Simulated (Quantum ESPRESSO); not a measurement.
# Nb (Im-3m) in Quantum ESPRESSO: notebook, part 3 of 3

Quantum ESPRESSO 7.5. The steps go on from the part before.

### 5 Phonons, PW91

Input file pw.in:

```
&CONTROL
  calculation = 'scf'
  prefix = 'pwscf'
  outdir = './tmp'
  pseudo_dir = './pseudo'
  tprnfor = .true.
  tstress = .true.
  disk_io = 'low'
/
&SYSTEM
  ibrav = 0
  nat = 1
  ntyp = 1
  ecutwfc = 45
  ecutrho = 360
  nbnd = 12
  input_dft = 'pw91'
  occupations = 'smearing'
  smearing = 'mv'
  degauss = 0.01469973
/
&ELECTRONS
  conv_thr = 2d-10
  electron_maxstep = 120
  mixing_beta = 0.5
/
ATOMIC_SPECIES
Nb    92.9064 nb_pbe_v1.uspp.F.UPF
CELL_PARAMETERS angstrom
  -1.6639500000    1.6639500000    1.6639500000
   1.6639500000   -1.6639500000    1.6639500000
   1.6639500000    1.6639500000   -1.6639500000
ATOMIC_POSITIONS crystal
Nb     0.0000000000    0.0000000000    0.0000000000
K_POINTS automatic
11 11 11 0 0 0
```

Input file relax.in:

```
&CONTROL
  calculation = 'vc-relax'
  prefix = 'pwscf'
  outdir = './tmp'
  pseudo_dir = './pseudo'
  tprnfor = .true.
  tstress = .true.
  disk_io = 'low'
  nstep = 40
  forc_conv_thr = 0.0001
  etot_conv_thr = 1d-06
/
&SYSTEM
  ibrav = 0
  nat = 1
  ntyp = 1
  ecutwfc = 45
  ecutrho = 360
  nbnd = 12
  input_dft = 'pw91'
  occupations = 'smearing'
  smearing = 'mv'
  degauss = 0.01469973
/
&ELECTRONS
  conv_thr = 2d-10
  electron_maxstep = 120
  mixing_beta = 0.5
/
&IONS
  ion_dynamics = 'bfgs'
/
&CELL
  cell_dynamics = 'bfgs'
  press = 0
  press_conv_thr = 0.2
/
ATOMIC_SPECIES
Nb    92.9064 nb_pbe_v1.uspp.F.UPF
CELL_PARAMETERS angstrom
  -1.6639500000    1.6639500000    1.6639500000
   1.6639500000   -1.6639500000    1.6639500000
   1.6639500000    1.6639500000   -1.6639500000
ATOMIC_POSITIONS crystal
Nb     0.0000000000    0.0000000000    0.0000000000
K_POINTS automatic
11 11 11 0 0 0
```

Input file scf2.in:

```
&CONTROL
  calculation = 'scf'
  prefix = 'pwscf'
  outdir = './tmp'
  pseudo_dir = './pseudo'
  tprnfor = .true.
  tstress = .true.
  disk_io = 'low'
/
&SYSTEM
  ibrav = 0
  nat = 1
  ntyp = 1
  ecutwfc = 45
  ecutrho = 360
  nbnd = 12
  input_dft = 'pw91'
  occupations = 'smearing'
  smearing = 'mv'
  degauss = 0.01469973
/
&ELECTRONS
  conv_thr = 1d-13
  electron_maxstep = 120
  mixing_beta = 0.5
  startingpot = 'file'
  startingwfc = 'file'
/
ATOMIC_SPECIES
Nb    92.9064 nb_pbe_v1.uspp.F.UPF
CELL_PARAMETERS angstrom
  -1.6551862149    1.6551862149    1.6551862149
   1.6551862149   -1.6551862149    1.6551862149
   1.6551862149    1.6551862149   -1.6551862149
ATOMIC_POSITIONS crystal
Nb     0.0000000000    0.0000000000    0.0000000000
K_POINTS automatic
11 11 11 0 0 0
```

Input file ph.in:

```
phonons of Nb
&INPUTPH
  prefix = 'pwscf'
  outdir = './tmp'
  tr2_ph = 1d-18
  fildyn = 'dyn'
  niter_ph = 90
  alpha_mix(1) = 0.4
/
0.4330127019 0.4330127019 -0.0000000000
```

Potentials or basis: GBRV 1.5 PBE.

Launch:

```console
$ OMP_NUM_THREADS=1 mpirun -n 4 pw.x -nk 4 -in pw.in > pw.out
$ OMP_NUM_THREADS=1 mpirun -n 4 pw.x -nk 4 -in relax.in > relax.out
$ OMP_NUM_THREADS=1 mpirun -n 4 pw.x -nk 4 -in scf2.in > scf2.out
$ OMP_NUM_THREADS=1 mpirun -n 4 ph.x -nk 4 -in ph.in > ph.out
```

pw.out:

```text
This program is part of the open-source Quantum ESPRESSO suite
     for quantum simulation of materials; please cite
         "P. Giannozzi et al., J. Phys.:Condens. Matter 21 395502 (2009);
         "P. Giannozzi et al., J. Phys.:Condens. Matter 29 465901 (2017);
         "P. Giannozzi et al., J. Chem. Phys. 152 154105 (2020);
     in publications or presentations arising from this work. More details at

     IMPORTANT: XC functional enforced from input :
     Exchange-correlation= PW91
                           (   1   4   2   2   0   0   0)
     Any further DFT definition will be discarded
     Please, verify this is what you really want

     Message from routine setup:
     using ibrav=0 with symmetry is DISCOURAGED, use correct ibrav instead

     K-points division:     npool     =       4
     Subspace diagonalization in iterative solution of the eigenvalue problem:
     a serial algorithm will be used

     G-vector sticks info
     --------------------
     sticks:   dense  smooth     PW     G-vecs:    dense   smooth      PW
     Sum         801     399    129                14363     5089     959
[... 183 lines left out ...]

     End of self-consistent calculation

          k = 0.0000 0.0000 0.0000 (   627 PWs)   bands (ev):

   -36.9229 -12.2878 -12.2878 -12.2878  11.6316  17.8137  17.8137  17.8137
    20.6496  20.6496  31.6299  31.6299
[... 273 lines left out ...]
   -36.5466 -13.1571 -13.1374 -13.1374  13.9704  14.0214  22.3074  22.3074
    22.7338  25.9342  27.1384  27.1384

     the Fermi energy is    17.4364 ev

!    total energy              =    -118.00603022 Ry
     estimated scf accuracy    <          5.1E-11 Ry
     smearing contrib. (-TS)   =       0.00020670 Ry
     internal energy E=F+TS    =    -118.00623692 Ry

     The total energy is F=E-TS. E is the sum of the following terms:
     one-electron contribution =     -16.93532151 Ry
     hartree contribution      =      15.22215930 Ry
     xc contribution           =     -18.49563496 Ry
     ewald contribution        =     -97.79743974 Ry

     convergence has been achieved in   8 iterations

     Forces acting on atoms (cartesian axes, Ry/au):

     atom    1 type  1   force =     0.00000000    0.00000000    0.00000000

     Total force =     0.000000     Total SCF correction =     0.000000

     Computing stress (Cartesian axis) and pressure

          total   stress  (Ry/bohr**3)                   (kbar)     P=      -26.39
  -0.00017937   0.00000000   0.00000000          -26.39        0.00        0.00
   0.00000000  -0.00017937   0.00000000            0.00      -26.39        0.00
   0.00000000   0.00000000  -0.00017937            0.00        0.00      -26.39

=------------------------------------------------------------------------------=
   JOB DONE.
=------------------------------------------------------------------------------=
```

relax.out:

```text
This program is part of the open-source Quantum ESPRESSO suite
     for quantum simulation of materials; please cite
         "P. Giannozzi et al., J. Phys.:Condens. Matter 21 395502 (2009);
         "P. Giannozzi et al., J. Phys.:Condens. Matter 29 465901 (2017);
         "P. Giannozzi et al., J. Chem. Phys. 152 154105 (2020);
[... 2174 lines left out ...]
  -0.00000000   0.00000027  -0.00000000           -0.00        0.04       -0.00
  -0.00000000  -0.00000000   0.00000027           -0.00       -0.00        0.04

=------------------------------------------------------------------------------=
   JOB DONE.
=------------------------------------------------------------------------------=
```

scf2.out:

```text
This program is part of the open-source Quantum ESPRESSO suite
     for quantum simulation of materials; please cite
         "P. Giannozzi et al., J. Phys.:Condens. Matter 21 395502 (2009);
         "P. Giannozzi et al., J. Phys.:Condens. Matter 29 465901 (2017);
         "P. Giannozzi et al., J. Chem. Phys. 152 154105 (2020);
[... 467 lines left out ...]
  -0.00000000   0.00000022  -0.00000000           -0.00        0.03       -0.00
  -0.00000000  -0.00000000   0.00000022           -0.00       -0.00        0.03

=------------------------------------------------------------------------------=
   JOB DONE.
=------------------------------------------------------------------------------=
```

Wall time 50 s (4 MPI ranks of Intel Xeon Platinum 8488C (Sapphire Rapids), shared host); peak memory 0.36 GiB.

Results:

```
Free energy                                 : -1605.5557 eV
Relaxed volume                              : 18.14 Å³/atom
Relaxed cell                                : a = 2.867 Å, b = 2.867 Å, c = 2.867 Å, α = 109.47°, β = 109.47°, γ = 109.47°
Space group after relaxing (to 0.05 Å)      : Im-3m (No. 229)
Pressure after relaxing                     : 0.0 GPa
Band gap on the k mesh                      : none (metal or under the smearing width)
Highest phonon frequency at the q point run : 135 cm⁻¹
```

The path:
| step | energy change (eV) | largest force (eV/Å) | pressure (GPa) | volume (Å³) |
| --- | --- | --- | --- | --- |
| 1 | 0.0000 | 0.0000 | -2.64 | 18.43 |
| 2 | -0.0024 | 0.0000 | -0.41 | 18.18 |
| 3 | -0.0024 | 0.0000 | 0.02 | 18.14 |
| 4 | -0.0024 | 0.0000 | 0.00 | 18.14 |

Final structure:
```
CELL_PARAMETERS angstrom
-1.65519 1.65519 1.65519
1.65519 -1.65519 1.65519
1.65519 1.65519 -1.65519
ATOMIC_POSITIONS crystal
Nb 0.00000 0.00000 0.00000
```

Phonon frequencies in cm⁻¹ (negative: imaginary):
| q point | frequencies |
| --- | --- |
| (0.000, 0.000, 0.500) | 106 111 135 |

Phonon modes at q = (0.000, 0.000, 0.500) in reciprocal lattice units:
```csv
mode,symmetry,cm⁻¹
1,B_3u,106
2,B_2u,111
3,B_1u,135
```

Caveat: the potentials were made for another functional, which shifts forces and pressure; the q point doesn't lie on the k mesh, which can shift a metal's frequencies strongly unless the mesh is converged.

### 6 Overview

```csv
level,potentials or basis,form of the LDA correlation,gap on the mesh (eV),pressure (GPa)
LDA,GBRV 1.5 LDA,PZ81,none,0.0
PBE,GBRV 1.5 PBE,-,none,0.0
PBEsol,GBRV 1.5 PBEsol,-,none,0.0
PW91,GBRV 1.5 PBE,-,none,0.0
```

Alike in all rows: task phonons; no spin polarisation; cell relaxed; k mesh 11 × 11 × 11; cutoff (eV) 612; smearing cold 0.2 eV.

Caveats: the q point doesn't lie on the k mesh, which can shift a metal's frequencies strongly unless the mesh is converged; the potentials were made for another functional, which shifts forces and pressure (some runs).

Absolute energies hang on the potentials; compare differences alone.
